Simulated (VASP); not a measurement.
Wanted: the native input for a VASP 6.6.1 run.

- Task: single point
- Functional: PBE
- Potentials or basis: VASP PAW PBE potentials, release 64 (Hg, F)
- Cutoff: 520 eV
- k mesh: 6 × 6 × 6
- Occupations: gaussian, width 0.1 eV
- Spin: no spin polarisation
- Dipole correction: no
- Further INCAR settings: ALGO = Normal; EDIFF = 1e-06; NBANDS = 27

The structure of HgF lies in POSCAR:

```
HgF
1.0
   -1.8300000000      1.8300000000      5.4500000000
    1.8300000000     -1.8300000000      5.4500000000
    1.8300000000      1.8300000000     -5.4500000000
Hg F
2 2
Direct
    0.1110000000      0.1110000000      0.0000000000
    0.8890000000      0.8890000000      0.0000000000
    0.3230000000      0.3230000000      0.0000000000
    0.6770000000      0.6770000000      0.0000000000
```

The input as run:

INCAR

```
SYSTEM = HgF
PREC = Accurate
ENCUT = 520
EDIFF = 1E-6
ISMEAR = 0
SIGMA = 0.1
LREAL = .False.
LASPH = .True.
NELM = 100
ALGO = Normal
ISIF = 2
LWAVE = .False.
LCHARG = .False.
GGA = PE
NBANDS = 27
```

KPOINTS

```
regular mesh
0
Gamma
  6 6 6
  0 0 0
```

Potentials or basis: VASP PAW PBE potentials, release 64 (Hg, F).

Launch:

```bash
$ cat potpaw_PBE.64/Hg/POTCAR potpaw_PBE.64/F/POTCAR > POTCAR
$ mpirun -np 1 vasp_std > vasp.out
```

Results of the run:

```json
{
 "Pressure": "4.6 GPa",
 "Largest force": "2.740 eV/Å",
 "Band gap on the k mesh": "1.35 eV, indirect (least direct gap 2.20 eV)"
}
```

Caveat: spin-orbit coupling is left out, which moves the levels of the heavy elements; forces of over 1 eV/Å show positions far from the minimum, so gaps and moduli don't describe the material at rest.

Wall time 2.4 min on 1 thread of Intel(R) Xeon(R) Platinum 8488C (Sapphire Rapids), with other jobs on the host, peak memory 0.33 GiB.
